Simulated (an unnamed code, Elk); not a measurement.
**Response properties of Na₂S (Fm-3m)**

The conventional cell has a = 6.501 Å, b = 6.501 Å, c = 6.501 Å, α = 90.00°, β = 90.00°, γ = 90.00°. Na (atom 1) is surrounded by 4 S at 2.82 Å. S (atom 3) has 8 Na at 2.82 Å as nearest neighbours.

The unnamed code runs use the cell relaxed by PAW under their functional, Elk runs the cell as listed.

(1) What are its gap and electron mass? (PBEsol, all-electron LAPW in the unnamed code, scalar-relativistic; a = 6.501 Å; k mesh 6×6×6, fixed occupations, basis error target 1 meV/atom)

(2) How far does TB-mBJ open the gap? (TB-mBJ, all-electron APW+lo in Elk 11.2.3 with local patches, scalar-relativistic; a = 6.547 Å; k mesh 10×10×10, Fermi-Dirac smearing of 0.027 eV, RKmax 7.5; semilocal: LDA on 10×10×10)

(3) How stiff is it? (PBEsol, all-electron LAPW in the unnamed code, scalar-relativistic; a = 6.501 Å; k mesh 6×6×6, strains of ±0.003, fixed occupations, basis error target 1 meV/atom)

Results:

(1) Kohn-Sham band edges (the gap between refined extrema, the direct gap on the fine mesh): gap = 2.43 eV, least direct gap = 2.43 eV, electron conductivity mass = 0.279 mₑ, ε∞ without local fields (PAW) = 3.95.

(2) Kohn-Sham gaps on a k mesh: semilocal gap = 2.24 eV, TB-mBJ gap = 4.77 eV, c = 1.33.

(3) Elastic moduli (Hill averages, relaxed ions; θ_D from sound speeds over directions): B = 29.5 GPa, G = 18.5 GPa, C11 = 55.6 GPa, C44 = 17.8 GPa, ν = 0.241, θ_D = 364 K.

Keep in mind: semilocal gaps are low, and light masses and ε∞ follow the gap (band edges); TB-mBJ has no energy functional, levels alone carry meaning (TB-mBJ).

Time and hardware: timed runs behind this (inputs of 3 atoms), wall time on 2 threads of various AMD EPYC and Arm Neoverse processors: PBEsol band structure in the unnamed code (2 runs), 7.7 to 7.9 s each; PBEsol elastic-constant run in the unnamed code, 33 s. The times give a sense of scale. The hosts were shared, so the times are rough. The unnamed code was a development build.
